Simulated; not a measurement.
**Defects on Ge sites of Ge**

Host: Ge (diamond type, Fd-3m), a cell from the COD. Each run holds one defect in a supercell and relaxes the ions at the host's lattice; DFT with the program (plane waves and PAW, scalar-relativistic, PBE). Charged cells have a uniform background.

```
   defect  cell charge  atoms in the cell  neighbours in the host (Å)  after relaxing (Å)  change (%)  gap on the mesh (eV)
  vacancy            0                 53                4 Ge at 2.45                1.99       -18.8                  none
Si for Ge            0                 54                4 Ge at 2.45                2.41        -1.7                  none
 P for Ge           +1                 54                4 Ge at 2.45                2.43        -0.9                  none
Ga for Ge           -1                 54                4 Ge at 2.45                   ?           ?                     ?
As for Ge           +1                 54                4 Ge at 2.45                2.50        +1.9                  none
In for Ge           -1                 54                4 Ge at 2.45                2.53        +3.2                  none
Sn for Ge            0                 54                4 Ge at 2.45                2.57        +4.8                  none
Sb for Ge           +1                 54                4 Ge at 2.45                2.61        +6.7                  none
```

Question: Estimate the withheld values for Ga for Ge (-1).

Answer: after relaxing (Å): 2.41; change (%): -1.5; gap on the mesh (eV): none. The neighbours move outwards for As for Ge (+1), In for Ge (-1), Sn for Ge and Sb for Ge (+1). They move inwards for vacancy, Si for Ge, P for Ge (+1) and Ga for Ge (-1). The widest shell is that of Sb for Ge (+1) (+6.7 %), the tightest that of vacancy (-18.8 %). Over the substituted atoms the rank correlation of the mean distance with the covalent radius of the new atom is 0.70; the charge of the cells differs too.

A straight line through the other 6 rows, mean distance = 1.932 + 0.456 × covalent radius (rms miss 0.03 Å), gives 2.49 Å for covalent radius = 1.22, inside the range of the rows; the run gives 2.41 Å, 0.08 Å below it.

The perfect cells hold 54 atoms, so the defects feel their images. No gap above 0.1 eV remains in the cells of vacancy, Si for Ge, P for Ge (+1), Ga for Ge (-1), As for Ge (+1), In for Ge (-1), Sn for Ge and Sb for Ge (+1), so the state there may be spread over the cell or only partly filled; the count of electrons, a small gap of the host in PBE or the small cell can cause that. The calculated pressure of the neutral cells reaches 4 GPa. The atoms started on their sites, so minima off the site may be missed. Runs in which the defect rebuilt its surroundings (a neighbour moved by more than 0.75 Å, or the shell split) are left out, so the table shows the tamer cases.

Cost: 8 timed runs behind this (inputs of 53 to 54 atoms) took 94 s to 7.4 min of wall time each (median 2.6 min), on 4 threads of various AMD EPYC, Arm Neoverse and Intel Xeon processors. Launch command: `dft run input.yaml --threads 4 --pin off --max-ram 8192MiB --backend cpu --events-out ev --progress --plain --runs-dir out`. The machines were shared with other jobs. The program was a development build.
